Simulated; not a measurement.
NiS (Millerite):

```xyz
6
Lattice="4.8095 2.7768 1.0500 -4.8095 2.7768 1.0500 0.0000 -5.5535 1.0500" Properties=species:S:1:pos:R:3 pbc="T T T"
Ni    1.2670    0.7315    0.2772
Ni    0.0000   -1.4630    0.2772
Ni   -1.2670    0.7315    0.2772
S    -1.6218   -0.9363    1.9416
S     0.0000    1.8727    1.9416
S     1.6218   -0.9363    1.9416
```

Base run:

| Quantity | Value |
| --- | --- |
| Program | unnamed code |
| Functional | BLYP |
| Potentials or basis | built-in PAW |
| Cutoff | 420 eV (not typed: the program's choice for these potentials) |
| k mesh | 9 × 9 × 9 |
| Occupations | fermi-dirac, width 0.05 eV |
| Spin | collinear spin, ferromagnetic start |
| Starting moments | [1.0, 1.0, 1.0, 0.0, 0.0, 0.0] μB |

Its results: band gap on the k mesh none (metal or under the smearing width); pressure 7.3 GPa; net moment 0.00 μB per cell; largest force 0.144 eV/Å.

Problem. The run is repeated on the same cell with these changes: functional from BLYP to revPBE. What comes out?

Solution. Band gap on the k mesh none (metal or under the smearing width); pressure 1.3 GPa; net moment 0.00 μB per cell; largest force 0.104 eV/Å.

Caveats: the PAW data sets come from PBE, with cores solved anew for the run's functional, which leaves a small shift of forces and pressure; the starting moments weren't kept.

Wall times with 6 atoms in the input: revPBE band structure, 36 s; BLYP band structure, 37 s. They ran on 2 threads of AMD EPYC 9R45 (Zen 5). Launch command: `dft run input.yaml --threads 2 --pin off --max-ram 5632MiB --backend cpu --events-out ev --progress --plain --runs-dir out`. This isn't a like-for-like benchmark. The hosts were shared with other jobs. The program was a development build.
